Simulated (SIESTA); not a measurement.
Wanted: the native input for a SIESTA 5.4.2 run.

```yaml
Task: single point
Functional: PBE
Potentials_or_basis: PseudoDojo 0.4 standard (PBE files)
Basis: DZP (energy shift 0.003 Ry; two zetas on semicore shells)
Grid_cutoff: 800 Ry
Energy_shift: 0.003 Ry
k_mesh: 9 × 9 × 1
Occupations: fermi-dirac, width 0.05 eV
Spin: no spin polarisation
dipole_correction: yes
```

Slab: TaSe2, a slab with vacuum.

```
Se Ta
1.0
     3.43700    0.00000    0.00000
    -1.71850    2.97653    0.00000
     0.00000    0.00000   24.60499
Se Ta
4 2
Cartesian
  0.0000 0.0000 7.5000
  0.0000 1.9844 10.7017
  1.7185 0.9922 13.9033
  0.0000 0.0000 17.1050
  1.7185 0.9922 9.1008
  0.0000 1.9844 15.5042
```

These files were run (other wordings do the same):

TaSe2.fdf

```
SystemName                      TaSe2
SystemLabel                     TaSe2
NumberOfSpecies                 2
NumberOfAtoms                   6
%block ChemicalSpeciesLabel
  1  34 Se
  2  73 Ta
%endblock ChemicalSpeciesLabel

UseStructFile                   true

%block kgrid.MonkhorstPack
    9   0   0  0.0
    0   9   0  0.0
    0   0   1  0.0
%endblock kgrid.MonkhorstPack
XC.Functional                   GGA
XC.Authors                      PBE
PAO.BasisSize                   DZP
PAO.EnergyShift                 0.003 Ry
Mesh.Cutoff                     800 Ry
OccupationFunction              FD
ElectronicTemperature           0.05 eV
Slab.DipoleCorrection           vacuum
MaxSCFIterations                120
SCF.MustConverge                false
SCF.Mixer.Method                Pulay
SCF.Mixer.Weight                0.25
SCF.Mixer.History               8
SCF.DM.Tolerance                5.0e-05
SCF.H.Tolerance                 1.0e-03 eV
WriteForces                     true
Charge.Mulliken                 end
%block PAO.Basis
  Se 4
  n=4 0 2
    5.139 0.000
  n=4 1 2
    6.735 0.000
  n=3 2 2
    2.657 0.000
  n=4 2 1
    6.735
  Ta 5
  n=5 0 2
    3.138 0.000
  n=6 0 2
    7.733 0.000
  n=5 1 2
    3.782 0.000
  n=6 1 1
    7.733
  n=5 2 2
    7.181 0.000
%endblock PAO.Basis
```

TaSe2.STRUCT_IN

```
   3.4370002976     0.0000000000     0.0000000000
  -1.7185001488     2.9765295705     0.0000000000
   0.0000000000     0.0000000000    24.6049950000
6
1  34    0.0000000000     0.0000000000     0.3048161562
2  73    0.6666666667     0.3333333333     0.3698774375
1  34    0.3333333333     0.6666666667     0.4349387187
1  34    0.6666666667     0.3333333333     0.5650612813
2  73    0.3333333333     0.6666666667     0.6301225625
1  34    0.0000000000     0.0000000000     0.6951838438
```

Potentials or basis: PseudoDojo 0.4 standard (PBE files), DZP (energy shift 0.003 Ry; two zetas on semicore shells).

Launch:

```sh
$ siesta < TaSe2.fdf > TaSe2.out 2>&1
```

It gave:

| Quantity | Value |
| --- | --- |
| Largest force | 1.745 eV/Å |
| Band gap on the k mesh | none (metal or under the smearing width) |

Caveat: the cell's inner coordinates are idealised or old, which leaves forces on the atoms; the basis of atomic orbitals isn't converged, which shifts pressures, moduli and gaps.

Run time: 110 s on 1 thread of Arm Neoverse V2 (shared host), peak memory 0.6 GiB.
